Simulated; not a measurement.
## CuNi3 (I4/mmm) at 2 levels of theory

One geometry, relaxed with PBE; plane waves with PAW potentials, scalar-relativistic. Collinear spin, ending at 1.6 μB a primitive cell. Gaps are the least over mesh and band path; pressure is positive in compression.

```xyz
4
Lattice="-1.7741 1.7741 3.5327 1.7741 -1.7741 3.5327 1.7741 1.7741 -3.5327" Properties=species:S:1:pos:R:3 pbc="T T T"
Cu    0.0000    0.0000    0.0000
Ni    0.0000    1.7741    1.7664
Ni    1.7741    0.0000    1.7664
Ni    0.0000    0.0000    3.5327
```

```tsv
level	cutoff (eV)	k mesh	gap (eV)	pressure (GPa)	largest moment (μB)
PBE	420	18×18×18	0	0.0	0.59
```

Question: What comes out on the same cell with LDA?

Answer:
```csv
level,cutoff (eV),k mesh,gap (eV),pressure (GPa),largest moment (μB)
LDA,420,18×18×18,0,-16.4,0.54
```

It was relaxed from a Materials Project cell.

Run times: 3 of the runs behind this (inputs of 4 atoms) took 81 s to 2.1 min of wall time each, on 4 threads of Arm Neoverse V1. The hosts were shared, and the program was a development build.
